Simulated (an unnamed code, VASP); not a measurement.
# Mg2Sb in VASP and in the unnamed code

```
Sb Mg
1.0
     5.57001    0.00000    0.00000
    -2.78500    4.82377    0.00000
     0.00000    0.00000    5.20282
Sb Mg
2 4
Cartesian
  0.0000 3.2158 2.6014
  2.7850 1.6079 2.6014
  0.0000 0.0000 2.6014
  1.8581 0.0000 0.0000
  1.8560 3.2146 0.0000
  -0.9290 1.6092 0.0000
```

Change from the starting cell: volume scaled by 0.96.

Alike in both runs: task single point; functional PBE; k mesh 6 × 6 × 5; occupations fermi-dirac, width 0.05 eV; no spin polarisation.

|  | VASP | unnamed code |
| --- | --- | --- |
| version | VASP 6.6.1 | unnamed code |
| potentials or method | VASP PAW PBE potentials, release 64 (Sb, Mg) | unnamed-code PAW |
| plane-wave cutoff (eV) | 520 | 420 |
| valence electrons in the cell | 18 | 70 |

The unnamed code gave:

```
gap on the k mesh at the Fermi level (eV)       : none
pressure (GPa)                                  : 1.7
largest component of the traceless stress (GPa) : 0.28
rms of the force components (eV/Å)              : 0.011
```

Q: What did VASP give for the same quantities?

A: gap on the k mesh at the Fermi level (eV): none; pressure (GPa): 1.7; largest component of the traceless stress (GPa): 0.25; rms of the force components (eV/Å): 0.009.

Atom by atom the forces differ by 0.002 eV/Å (rms over components). A gap of «none» marks a metal or a gap that the smearing closes. With one functional, cell and mesh, what is left measures potentials, basis and numerics. The two sets of potentials don't hold the same shells in valence.

Spin-orbit coupling is left out, which matters for the levels of Sb.

Time and hardware:

- unnamed code: 11 s of wall time on 2 threads of an Intel Xeon at 2.5 GHz (Skylake/Cascade Lake), started by `dft run input.yaml --threads 2 --pin off --max-ram 5120MiB --backend cpu --events-out ev --progress --plain --runs-dir out`.

Each run was timed once on a host shared with other jobs, which can slow it. A run may also have computed things that aren't shown. The unnamed code was a development build. These times show the scale of the cost.
